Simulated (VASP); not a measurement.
# SnS (Fm-3m) in VASP: further runs

The runs below take SnS through single point, with PBE.

All numbers are computed with VASP 6.6.1; they aren't measurements. Logs are shortened: lines on timing, memory, paths and dates and some standing lists are left out, and cuts for length are marked.

## (1) The crystal as given

Symmetry: Fm-3m, No. 225, cubic system. Conventional cell: a = 5.800 Å, b = 5.800 Å, c = 5.800 Å, α = 90.00°, β = 90.00°, γ = 90.00°. Sn (site symmetry m-3m) has 6 S at 2.90 Å as nearest neighbours. Around S (site symmetry m-3m) lie 6 Sn at 2.90 Å.

Measurements of this composition are mostly on another form, of space group No. 62.

## (2) Single point, PBE, spin-orbit coupling, no magnetisation

Input file INCAR:

```
SYSTEM = SnS
  PREC = Accurate
  ENCUT = 520
  EDIFF = 1E-7
  ISMEAR = 0
  SIGMA = 0.02
  LREAL = .False.
  LASPH = .True.
  NELM = 100
  ALGO = Normal
  ISIF = 2
  LWAVE = .False.
  LCHARG = .False.
  MAGMOM = 0 0 0 0 0 0
  LORBIT = 11
  LSORBIT = .True.
  GGA_COMPAT = .False.
  GGA = PE
  NBANDS = 36
```

Input file KPOINTS:

```
Automatic mesh
0
Gamma
  4 4 4
  0 0 0
```

Input file POSCAR:

```
SnS
1.0
    0.0000000000      2.9000000000      2.9000000000
    2.9000000000      0.0000000000      2.9000000000
    2.9000000000      2.9000000000      0.0000000000
Sn S
1 1
Direct
    0.5000000000      0.5000000000      0.5000000000
    0.0000000000      0.0000000000      0.0000000000
```

Potentials or basis: VASP PAW PBE potentials, release 64 (Sn_d, S).

Started as:

```bash
cat potpaw_PBE.64/Sn_d/POTCAR potpaw_PBE.64/S/POTCAR > POTCAR
mpirun -np 1 vasp_ncl > vasp.out
```

OUTCAR:

```text
SYSTEM = SnS
   PREC = Accurate
   ENCUT = 520
   EDIFF = 1E-7
   ISMEAR = 0
   LREAL = .False.
   LASPH = .True.
   NELM = 100
   ISIF = 2
   LORBIT = 11
   LSORBIT = .True.
   GGA = PE

 Found      8 irreducible k-points:

 Following reciprocal coordinates:
            Coordinates               Weight
  0.000000  0.000000  0.000000      1.000000
  0.250000  0.000000  0.000000      8.000000
  0.500000  0.000000  0.000000      4.000000
  0.250000  0.250000  0.000000      6.000000
  0.500000  0.250000  0.000000     24.000000
 -0.250000  0.250000  0.000000     12.000000
   k-points           NKPTS =      8   k-points in BZ     NKDIM =      8   number of bands    NBANDS=     36
   number of dos      NEDOS =    301   number of ions     NIONS =      2
   total plane-waves  NPLWV =  32768
   dimension x,y,z NGX =    32 NGY =   32 NGZ =   32
   dimension x,y,z NGXF=    64 NGYF=   64 NGZF=   64
   ions per type =               1   1
   NGX,Y,Z   is equivalent  to a cutoff of  12.97, 12.97, 12.97 a.u.
   NGXF,Y,Z  is equivalent  to a cutoff of  25.94, 25.94, 25.94 a.u.
 SYSTEM =  SnS
   PREC   = accura    normal or accurate (medium, high low for compatibility)
   ISTART =      0    job   : 0-new  1-cont  2-samecut
   ICHARG =      2    charge: 1-file 2-atom 10-const
   ISPIN  =      1    spin polarized calculation?
   LNONCOLLINEAR =      T non collinear calculations
   LSORBIT =      T    spin-orbit coupling
   LASPH  =      T    aspherical Exc in radial PAW
   ENCUT  =  520.0 eV  38.22 Ry    6.18 a.u.   7.63  7.63  7.63*2*pi/ulx,y,z
   NELM   =    100;   NELMIN=  2; NELMDL= -5     # of ELM steps
   EDIFF  = 0.1E-06   stopping-criterion for ELM
   LREAL  =      F    real-space projection
   EDIFFG = 0.1E-05   stopping-criterion for IOM
   NSW    =      0    number of steps for IOM
   IBRION =     -1    ionic relax: 0-MD 1-quasi-New 2-CG
   NFREE  =      0    steps in history (QN), initial steepest desc. (CG)
   ISIF   =      2    stress and relaxation
   ISYM   =      2    0-nonsym 1-usesym 2-fastsym
   POTIM  = 0.5000    time-step for ionic-motion
   TEBEG  =    0.0;   TEEND  =   0.0 temperature during run
   PSTRESS=    0.0 pullay stress
   NELECT =      20.0000    total number of electrons
   NUPDOWN=      -1.0000    fix difference up-down
   EMIN   =  10.00;   EMAX   =-10.00  energy-range for DOS
   EFERMI =   0.00;   METHOD = LEGACY
   ISMEAR =     0;   SIGMA  =   0.02  broadening in eV -4-tet -1-fermi 0-gaus
   EFERMI_NEDOS =   21; number of points for ismear=-14 and -15
   IALGO  =     38    algorithm
   IMIX   =      4    mixing-type and parameters
     AMIX     =   0.40;   BMIX     =  1.00
     AMIX_MAG =   1.60;   BMIX_MAG =  1.00
  volume/ion in A,a.u.               =      24.39       164.59
  Fermi-wavevector in a.u.,A,eV,Ry     =   1.216214  2.298312 20.125434  1.479178
  Thomas-Fermi vector in A             =   2.351576
   LORBIT       =     11    0 simple, 1 ext, 2 COOP (PROOUT), +10 PAW based schemes
   GGA     = PE    functional components
   LHFCALC =     F    Hartree Fock is set to
   AEXX    =    0.0000 exact exchange contribution
   IVDW    =     0    specifies the selected vdW correction
   LEPSILON=     F    determine dielectric tensor
   LRPA    =     F    only Hartree local field effects (RPA)
 Gauss-broadening in eV      SIGMA  =   0.02
  energy-cutoff  :      520.00
  volume of cell :       48.78
 maximum number of plane-waves:      2726
 NGX is ok and might be reduce to    32
   NGX = 15   NGY = 15   NGZ = 15

 number of electron      19.9999995 magnetization      -0.0000000      0.0000000      0.0000000

 number of electron      19.9999995 magnetization       0.0000000      0.0000000      0.0000000

 number of electron      19.9999995 magnetization      -0.0000000     -0.0000000     -0.0000000

 Free energy of the ion-electron system (eV)
  ---------------------------------------------------
  ext. energy  EPLUGINS =         0.00000000
  ---------------------------------------------------
  free energy    TOTEN  =        -8.86283797 eV

  energy without entropy =       -8.86283797  energy(sigma->0) =       -8.86283797

 E-fermi :   6.7212     XC(G=0):  -9.8501

 val. band max:        6.5513995028   @ k =   0.5000   0.0000   0.0000
 cond. band min:       7.1998041934   @ k =   0.5000   0.0000   0.0000
 fundamental gap:      0.6484046905
 Fermi energy:         6.7212068556

 k-point     1 :       0.0000    0.0000    0.0000
  band No.  band energies     occupation
      1     -15.6869      1.00000
      2     -15.6869      1.00000
      3     -15.6869      1.00000
      4     -15.6869      1.00000
      5     -14.6537      1.00000
      6     -14.6537      1.00000
[... 24 lines left out ...]
     31      12.5713      0.00000
     32      12.5713      0.00000

 k-point     2 :       0.2500    0.0000    0.0000
  band No.  band energies     occupation
      1     -15.6871      1.00000
      2     -15.6871      1.00000
      3     -15.6827      1.00000
      4     -15.6827      1.00000
      5     -14.6547      1.00000
      6     -14.6547      1.00000
[... 24 lines left out ...]
     31      13.9292      0.00000
     32      13.9292      0.00000

 k-point     3 :       0.5000    0.0000    0.0000
  band No.  band energies     occupation
      1     -15.6874      1.00000
      2     -15.6874      1.00000
      3     -15.6786      1.00000
      4     -15.6786      1.00000
      5     -14.6591      1.00000
      6     -14.6591      1.00000
[... 24 lines left out ...]
     31      16.6915      0.00000
     32      16.6915      0.00000

 k-point     4 :       0.2500    0.2500    0.0000
  band No.  band energies     occupation
      1     -15.6854      1.00000
      2     -15.6854      1.00000
      3     -15.6844      1.00000
      4     -15.6844      1.00000
      5     -14.6549      1.00000
      6     -14.6549      1.00000
[... 24 lines left out ...]
     31      16.0230      0.00000
     32      16.0230      0.00000

 k-point     5 :       0.5000    0.2500    0.0000
  band No.  band energies     occupation
      1     -15.6860      1.00000
      2     -15.6860      1.00000
      3     -15.6811      1.00000
      4     -15.6811      1.00000
      5     -14.6587      1.00000
      6     -14.6587      1.00000
[... 24 lines left out ...]
     31      17.2681      0.00000
     32      17.2681      0.00000

 k-point     6 :      -0.2500    0.2500    0.0000
  band No.  band energies     occupation
      1     -15.6861      1.00000
      2     -15.6861      1.00000
      3     -15.6809      1.00000
      4     -15.6809      1.00000
      5     -14.6556      1.00000
      6     -14.6556      1.00000
[... 24 lines left out ...]
     31      16.1622      0.00000
     32      16.1622      0.00000

 [... further k-points ...]

 [bands above 32 left out]

------------------------ aborting loop because EDIFF is reached ----------------------------------------

  FORCE on cell =-STRESS in cart. coord.  units (eV):
  Direction    XX          YY          ZZ          XY          YZ          ZX
  --------------------------------------------------------------------------------------
  -------------------------------------------------------------------------------------
  Total       -0.1024955     -0.1024955     -0.1024955      0.0000000     -0.0000000      0.0000000
  in kB       -3.3665995     -3.3665995     -3.3665995      0.0000000     -0.0000000      0.0000000
  external PRESSURE =      -3.3665995 kB  Pullay stress =       0.0000000 kB

 VOLUME and BASIS-vectors are now :
 -----------------------------------------------------------------------------
  energy-cutoff  :      520.00
  volume of cell :       48.78
      direct lattice vectors                 reciprocal lattice vectors
     0.000000000  2.900000000  2.900000000    -0.172413793  0.172413793  0.172413793
     2.900000000  0.000000000  2.900000000     0.172413793 -0.172413793  0.172413793
     2.900000000  2.900000000  0.000000000     0.172413793  0.172413793 -0.172413793

 POSITION                                       TOTAL-FORCE (eV/Angst)
 -----------------------------------------------------------------------------------
      2.90000      2.90000      2.90000         0.000000      0.000000      0.000000
      0.00000      0.00000      0.00000        -0.000000     -0.000000     -0.000000
 -----------------------------------------------------------------------------------
    total drift:                               -0.000000     -0.000000     -0.000000

  FREE ENERGIE OF THE ION-ELECTRON SYSTEM (eV)
  ---------------------------------------------------
  free  energy   TOTEN  =        -8.8628379672 eV

  energy  without entropy=       -8.8628379672  energy(sigma->0) =       -8.86283797

 Spin-Orbit-Coupling matrix elements

 Ion:    1  E_soc:     -0.0872703
 l=   1
     0.0000000    -0.0084665    -0.0084665
    -0.0084665     0.0000000    -0.0084665
    -0.0084665    -0.0084665     0.0000000
 l=   2
     0.0000000    -0.0012245     0.0000000    -0.0012245    -0.0048541
    -0.0012245     0.0000000    -0.0036406    -0.0012245    -0.0012135
     0.0000000    -0.0036406     0.0000000    -0.0036406     0.0000000
    -0.0012245    -0.0012245    -0.0036406     0.0000000    -0.0012135
    -0.0048541    -0.0012135     0.0000000    -0.0012135     0.0000000
 l=   3
     0.0000000     0.0000000     0.0000000     0.0000000     0.0000000     0.0000000     0.0000000
     0.0000000     0.0000000     0.0000000     0.0000000     0.0000000     0.0000000     0.0000000
     0.0000000     0.0000000     0.0000000     0.0000000     0.0000000     0.0000000     0.0000000
     0.0000000     0.0000000     0.0000000     0.0000000     0.0000000     0.0000000     0.0000000
     0.0000000     0.0000000     0.0000000     0.0000000     0.0000000     0.0000000     0.0000000
     0.0000000     0.0000000     0.0000000     0.0000000     0.0000000     0.0000000     0.0000000
     0.0000000     0.0000000     0.0000000     0.0000000     0.0000000     0.0000000     0.0000000

 Ion:    2  E_soc:     -0.0022815
 l=   1
     0.0000000    -0.0003802    -0.0003802
    -0.0003802     0.0000000    -0.0003802
    -0.0003802    -0.0003802     0.0000000
 l=   2
     0.0000000     0.0000000     0.0000000     0.0000000     0.0000000
     0.0000000     0.0000000     0.0000000     0.0000000     0.0000000
     0.0000000     0.0000000     0.0000000     0.0000000     0.0000000
     0.0000000     0.0000000     0.0000000     0.0000000     0.0000000
     0.0000000     0.0000000     0.0000000     0.0000000     0.0000000
 l=   3
     0.0000000     0.0000000     0.0000000     0.0000000     0.0000000     0.0000000     0.0000000
     0.0000000     0.0000000     0.0000000     0.0000000     0.0000000     0.0000000     0.0000000
     0.0000000     0.0000000     0.0000000     0.0000000     0.0000000     0.0000000     0.0000000
     0.0000000     0.0000000     0.0000000     0.0000000     0.0000000     0.0000000     0.0000000
     0.0000000     0.0000000     0.0000000     0.0000000     0.0000000     0.0000000     0.0000000
     0.0000000     0.0000000     0.0000000     0.0000000     0.0000000     0.0000000     0.0000000
     0.0000000     0.0000000     0.0000000     0.0000000     0.0000000     0.0000000     0.0000000

 total charge

# of ion       s       p       d       tot
------------------------------------------
    1        1.375   0.659   9.997  12.031
    2        1.374   2.280   0.000   3.654
--------------------------------------------------
tot          2.749   2.939   9.997  15.685

 magnetization (x)

# of ion       s       p       d       tot
------------------------------------------
    1        0.000   0.000   0.000   0.000
    2       -0.000   0.000   0.000   0.000
--------------------------------------------------
tot         -0.000   0.000   0.000   0.000

 magnetization (y)

# of ion       s       p       d       tot
------------------------------------------
    1        0.000   0.000   0.000   0.000
    2        0.000   0.000   0.000   0.000
--------------------------------------------------
tot          0.000   0.000   0.000   0.000

 magnetization (z)

# of ion       s       p       d       tot
------------------------------------------
    1        0.000   0.000   0.000   0.000
    2        0.000  -0.000   0.000   0.000
--------------------------------------------------
tot          0.000  -0.000   0.000   0.000
```

Run time: 26 s. Hardware: 1 thread of Intel Xeon Platinum 8488C (Sapphire Rapids), shared host; peak memory 0.3 GiB.

These settings aren't checked as converged: the numbers below hold their error.

What came out:

```
Free energy                                           : -8.8628 eV
Pressure                                              : -0.3 GPa
Valence electrons inside the program's atomic spheres : Sn 12.03; S 3.65
```

Caveat: the k mesh is coarse (spacing up to 0.47 Å⁻¹), so the values aren't converged.

## (3) Single point, PBE, spin-orbit coupling, no magnetisation

INCAR, as its differences from that of step 2:

```diff
@@ -2,3 +2,3 @@
   PREC = Accurate
-  ENCUT = 520
+  ENCUT = 400
   EDIFF = 1E-7
```

Input file KPOINTS:

```
Automatic mesh
0
Gamma
  5 5 5
  0 0 0
```

POSCAR is that of step 2.

Potentials or basis: VASP PAW PBE potentials, release 64 (Sn_d, S).

Started as:

```bash
cat potpaw_PBE.64/Sn_d/POTCAR potpaw_PBE.64/S/POTCAR > POTCAR
mpirun -np 1 vasp_ncl > vasp.out
```

Run time: 23 s. Hardware: 1 thread of Intel Xeon Platinum 8488C (Sapphire Rapids), shared host; peak memory 0.24 GiB.

The run converged, but some of its settings lie outside the range that counts as converged, so its numbers aren't taken as properties of the crystal.

What came out:

```yaml
Free_energy: -8.8492 eV
Pressure: 0.9 GPa
Valence_electrons_inside_the_program's_atomic_spheres: Sn 12.04; S 3.67
```

Caveat: the k mesh is coarse (spacing up to 0.38 Å⁻¹), so the values aren't converged; this odd mesh misses L, where the gap lies, so gap, dielectric constants and Born charges aren't listed.

## (4) Single point, PBE, spin-orbit coupling, no magnetisation

INCAR, as its differences from that of step 3:

```diff
@@ -2,3 +2,3 @@
   PREC = Accurate
-  ENCUT = 400
+  ENCUT = 650
   EDIFF = 1E-7
```

Input file KPOINTS:

```
Automatic mesh
0
Gamma
  4 4 4
  0 0 0
```

POSCAR is that of step 3.

Started as:

```bash
cat potpaw_PBE.64/Sn_d/POTCAR potpaw_PBE.64/S/POTCAR > POTCAR
mpirun -np 1 vasp_ncl > vasp.out
```

It took 41 s on 1 thread of Intel Xeon Platinum 8488C (Sapphire Rapids), shared host; peak memory 0.38 GiB.

These settings aren't checked as converged: the numbers below hold their error.

Results:

```
Free energy                                           : -8.8632 eV
Pressure                                              : -0.3 GPa
Valence electrons inside the program's atomic spheres : Sn 12.03; S 3.65
```

Caveat: the k mesh is coarse (spacing up to 0.47 Å⁻¹), so the values aren't converged.

## (5) Single point, PBE, spin-orbit coupling, no magnetisation

INCAR, as its differences from that of step 4:

```diff
@@ -2,3 +2,3 @@
   PREC = Accurate
-  ENCUT = 650
+  ENCUT = 340
   EDIFF = 1E-7
```

Input file KPOINTS:

```
Automatic mesh
0
Gamma
  6 6 6
  0 0 0
```

POSCAR is that of step 4.

Started as:

```bash
cat potpaw_PBE.64/Sn_d/POTCAR potpaw_PBE.64/S/POTCAR > POTCAR
mpirun -np 1 vasp_ncl > vasp.out
```

It took 33 s on 1 thread of Intel Xeon Platinum 8488C (Sapphire Rapids), shared host; peak memory 0.24 GiB.

The run converged, but some of its settings lie outside the range that counts as converged, so its numbers aren't taken as properties of the crystal.

What came out:

* Free energy: -8.8318 eV
* Pressure: 0.6 GPa
* Valence electrons inside the program's atomic spheres: Sn 12.04; S 3.66

## (6) Single point, PBE, spin-orbit coupling, no magnetisation

INCAR, as its differences from that of step 5:

```diff
@@ -2,3 +2,3 @@
   PREC = Accurate
-  ENCUT = 340
+  ENCUT = 280
   EDIFF = 1E-7
```

Input file KPOINTS:

```
Automatic mesh
0
Gamma
  7 7 7
  0 0 0
```

POSCAR is that of step 5.

Potentials or basis: VASP PAW PBE potentials, release 64 (Sn_d, S).

Started as:

```bash
cat potpaw_PBE.64/Sn_d/POTCAR potpaw_PBE.64/S/POTCAR > POTCAR
mpirun -np 1 vasp_ncl > vasp.out
```

It took 19 s on 1 thread of Intel Xeon Platinum 8488C (Sapphire Rapids), shared host; peak memory 0.19 GiB.

These settings aren't checked as converged: the numbers below hold their error.

Results:

- Free energy: -8.8157 eV
- Valence electrons inside the program's atomic spheres: Sn 12.03; S 3.68

Caveat: the cutoff is under 1.25 times the usual one of these potentials, so pressure, stress and relaxed cells hold a basis-set (Pulay) error; this odd mesh misses L, where the gap lies, so gap, dielectric constants and Born charges aren't listed.
